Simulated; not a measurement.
Here is a calculation.

File input.yaml:

```yaml
crystal:
  lattice:
    - [3.559, 0.0, 0.0]
    - [0.0, 3.559, 0.0]
    - [0.0, 0.0, 3.559]
  atoms:
    - { symbol: Au, position: [-0.001956, -0.004717, 0.018335] }
    - { symbol: "Y", position: [0.501786, 0.488754, 0.50467] }
hamiltonian:
  xc: pbe
  pseudopotentials: { kind: paw }
kpoints:
  mp_grid: { grid: [8, 8, 8] }
scf:
  occupations: { method: fermi_dirac, width: 0.05 }
output:
  forces: true
  stress: true
  eigenvalues: true
```

Potentials or basis: built-in PAW.

Launch:

```console
$ dft run input.yaml --threads 2 --pin off --max-ram 5120MiB --backend cpu --events-out ev --progress --plain --runs-dir out
```

(1) What does it give for the pressure?

(2) Estimate the band gap on the k mesh.

(3) What does it give for the largest force?

Answers

(1) 3.5 GPa.

(2) none (metal or under the smearing width).

(3) 0.156 eV/Å.

The PBE single point behind this (2 atoms in its input) needed 8 s (wall time) on 2 threads of Intel Xeon at 2.7 GHz, with a peak memory of 0.53 GiB. The host was shared, and the program was a development build.
